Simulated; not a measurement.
Input and steps of a relaxation of cell and atoms on an 8-atom cell of InS started from a crystallographic database (a plane-wave code, r2SCAN). It starts from the PBE minimum.

```yaml
crystal:
  lattice:
    - [4.8510203568, 0.0, 0.0]
    - [0.0, 10.7159680469, 0.0]
    - [0.0, 0.0, 4.0030555197]
  atoms:
    - { symbol: In, position: [0.1209140918, 0.1204248979, 0.0] }
    - { symbol: In, position: [0.8790859082, 0.8795751021, 0.0] }
    - { symbol: In, position: [0.6209140918, 0.3795751021, 0.5] }
    - { symbol: In, position: [0.3790859082, 0.6204248979, 0.5] }
    - { symbol: S, position: [0.9463176549, 0.3444190523, 0.0] }
    - { symbol: S, position: [0.0536823451, 0.6555809477, 0.0] }
    - { symbol: S, position: [0.4463176549, 0.1555809477, 0.5] }
    - { symbol: S, position: [0.5536823451, 0.8444190523, 0.5] }
kpoints:
  mp_grid: { grid: [6, 2, 6] }
hamiltonian:
  xc: r2scan
scf:
  occupations: { method: fermi_dirac, width: 0.02 }
relax:
  f_tol: 0.005
  cell: {}
output:
  write_density: true
  write_potential: true
  elf: true
  volumetric_format: npy
```

The trajectory has 8 recorded frames, each with positions in Å and forces in eV/Å. The last, and any step after a large change of cell, is solved on a basis re-selected at its cell; pressure is positive in compression.

Step 1: energy 0.0 meV/atom from step 1, largest force component 0.130 eV/Å, pressure -1.75 GPa
```xyz
8
Lattice="4.8510 0.0000 0.0000 0.0000 10.7160 0.0000 0.0000 0.0000 4.0031" Properties=species:S:1:pos:R:3:forces:R:3 pbc="T T T"
In    0.5866    1.2905    0.0000    0.0544    0.0475    0.0000
In    4.2645    9.4255    0.0000   -0.0544   -0.0475    0.0000
In    3.0121    4.0675    2.0015    0.0544   -0.0475    0.0000
In    1.8390    6.6485    2.0015   -0.0544    0.0475    0.0000
S     4.5906    3.6908    0.0000   -0.0868   -0.1298    0.0000
S     0.2604    7.0252    0.0000    0.0868    0.1298    0.0000
S     2.1651    1.6672    2.0015   -0.0868    0.1298    0.0000
S     2.6859    9.0488    2.0015    0.0868   -0.1298    0.0000
```

Step 2: energy -1.4 meV/atom from step 1, largest force component 0.235 eV/Å, pressure +1.26 GPa
```xyz
8
Lattice="4.7470 0.0000 0.0000 0.0000 10.5237 0.0000 0.0000 0.0000 3.9295" Properties=species:S:1:pos:R:3:forces:R:3 pbc="T T T"
In    0.5881    1.2363    0.0000    0.1002    0.2345    0.0000
In    4.1589    9.2874    0.0000   -0.1002   -0.2345    0.0000
In    2.9616    4.0255    1.9647    0.1002   -0.2345    0.0000
In    1.7854    6.4982    1.9647   -0.1002    0.2345    0.0000
S     4.5268    3.6165    0.0000    0.0341    0.0732    0.0000
S     0.2202    6.9072    0.0000   -0.0341   -0.0732    0.0000
S     2.1533    1.6454    1.9647    0.0341   -0.0732    0.0000
S     2.5937    8.8783    1.9647   -0.0341    0.0732    0.0000
```

Step 3: energy -4.9 meV/atom from step 1, largest force component 0.035 eV/Å, pressure -0.05 GPa
```xyz
8
Lattice="4.7634 0.0000 0.0000 0.0000 10.6450 0.0000 0.0000 0.0000 3.9558" Properties=species:S:1:pos:R:3:forces:R:3 pbc="T T T"
In    0.5976    1.2698    0.0000   -0.0155   -0.0317    0.0000
In    4.1658    9.3752    0.0000    0.0155    0.0317    0.0000
In    2.9793    4.0527    1.9779   -0.0155    0.0317    0.0000
In    1.7841    6.5923    1.9779    0.0155   -0.0317    0.0000
S     4.5470    3.6583    0.0000   -0.0048    0.0355    0.0000
S     0.2164    6.9867    0.0000    0.0048   -0.0355    0.0000
S     2.1653    1.6642    1.9779   -0.0048   -0.0355    0.0000
S     2.5982    8.9808    1.9779    0.0048    0.0355    0.0000
```

Step 4: energy -5.1 meV/atom from step 1, largest force component 0.030 eV/Å, pressure +0.06 GPa
```xyz
8
Lattice="4.7205 0.0000 0.0000 0.0000 10.6733 0.0000 0.0000 0.0000 3.9588" Properties=species:S:1:pos:R:3:forces:R:3 pbc="T T T"
In    0.5753    1.2781    0.0000   -0.0104   -0.0304    0.0000
In    4.1452    9.3951    0.0000    0.0104    0.0304    0.0000
In    2.9355    4.0585    1.9794   -0.0104    0.0304    0.0000
In    1.7850    6.6148    1.9794    0.0104   -0.0304    0.0000
S     4.5048    3.6746    0.0000    0.0193   -0.0013    0.0000
S     0.2157    6.9987    0.0000   -0.0193    0.0013    0.0000
S     2.1445    1.6620    1.9794    0.0193    0.0013    0.0000
S     2.5759    9.0112    1.9794   -0.0193   -0.0013    0.0000
```

Step 5: energy -5.2 meV/atom from step 1, largest force component 0.009 eV/Å, pressure +0.06 GPa
```xyz
8
Lattice="4.7027 0.0000 0.0000 0.0000 10.6618 0.0000 0.0000 0.0000 3.9637" Properties=species:S:1:pos:R:3:forces:R:3 pbc="T T T"
In    0.5823    1.2731    0.0000   -0.0083   -0.0051    0.0000
In    4.1204    9.3887    0.0000    0.0083    0.0051    0.0000
In    2.9336    4.0578    1.9819   -0.0083    0.0051    0.0000
In    1.7691    6.6040    1.9819    0.0083   -0.0051    0.0000
S     4.5030    3.6737    0.0000    0.0092   -0.0075    0.0000
S     0.1997    6.9881    0.0000   -0.0092    0.0075    0.0000
S     2.1516    1.6572    1.9819    0.0092    0.0075    0.0000
S     2.5511    9.0046    1.9819   -0.0092   -0.0075    0.0000
```

Step 6 (rejected): energy -5.1 meV/atom from step 1, largest force component 0.024 eV/Å, pressure +0.01 GPa
```xyz
8
Lattice="4.6864 0.0000 0.0000 0.0000 10.6864 0.0000 0.0000 0.0000 3.9643" Properties=species:S:1:pos:R:3:forces:R:3 pbc="T T T"
In    0.5790    1.2733    0.0000    0.0075    0.0166    0.0000
In    4.1074    9.4131    0.0000   -0.0075   -0.0166    0.0000
In    2.9222    4.0699    1.9821    0.0075   -0.0166    0.0000
In    1.7642    6.6165    1.9821   -0.0075    0.0166    0.0000
S     4.4922    3.6773    0.0000   -0.0044    0.0237    0.0000
S     0.1942    7.0091    0.0000    0.0044   -0.0237    0.0000
S     2.1490    1.6659    1.9821   -0.0044   -0.0237    0.0000
S     2.5374    9.0205    1.9821    0.0044    0.0237    0.0000
```

Step 7: energy -5.2 meV/atom from step 1, largest force component 0.001 eV/Å, pressure 0.00 GPa
```xyz
8
Lattice="4.6977 0.0000 0.0000 0.0000 10.6715 0.0000 0.0000 0.0000 3.9644" Properties=species:S:1:pos:R:3:forces:R:3 pbc="T T T"
In    0.5808    1.2739    0.0000   -0.0002    0.0005    0.0000
In    4.1169    9.3976    0.0000    0.0002   -0.0005    0.0000
In    2.9296    4.0618    1.9822   -0.0002   -0.0005    0.0000
In    1.7681    6.6096    1.9822    0.0002    0.0005    0.0000
S     4.5006    3.6762    0.0000    0.0003   -0.0008    0.0000
S     0.1971    6.9953    0.0000   -0.0003    0.0008    0.0000
S     2.1517    1.6596    1.9822    0.0003    0.0008    0.0000
S     2.5460    9.0119    1.9822   -0.0003   -0.0008    0.0000
```

Step 8: energy -5.1 meV/atom from step 1, largest force component 0.001 eV/Å, pressure 0.00 GPa
```xyz
8
Lattice="4.6977 0.0000 0.0000 0.0000 10.6715 0.0000 0.0000 0.0000 3.9644" Properties=species:S:1:pos:R:3:forces:R:3 pbc="T T T"
In    0.5808    1.2739    0.0000   -0.0002    0.0005    0.0000
In    4.1169    9.3976    0.0000    0.0002   -0.0005    0.0000
In    2.9296    4.0618    1.9822   -0.0002   -0.0005    0.0000
In    1.7681    6.6096    1.9822    0.0002    0.0005    0.0000
S     4.5006    3.6762    0.0000    0.0002   -0.0008    0.0000
S     0.1971    6.9953    0.0000   -0.0002    0.0008    0.0000
S     2.1517    1.6596    1.9822    0.0002    0.0008    0.0000
S     2.5460    9.0119    1.9822   -0.0002   -0.0008    0.0000
```

In 7 steps the volume changed by -4.5 %; between the first SCF and the last, each on a basis chosen for its cell, the energy fell by 5.1 meV an atom. At the end: it is orthorhombic, Pnnm (No. 58); a = 4.698 Å, b = 10.671 Å, c = 3.964 Å in the conventional setting, 24.84 Å³ an atom. In has 3 S at 2.53–2.56 Å and 1 In at 2.80 Å; S has 3 In at 2.53–2.56 Å.

Command: `dft run input.yaml --threads 4 --pin off --max-ram 7372MiB --backend cpu --events-out ev --progress --plain --runs-dir out`. It took 55 s on 4 threads of Intel(R) Xeon(R) Platinum 8488C (Sapphire Rapids), with other jobs on the host, load about 0.4 per core; peak host memory 1.2 GiB.

Calculated for a static, non-magnetic cell.
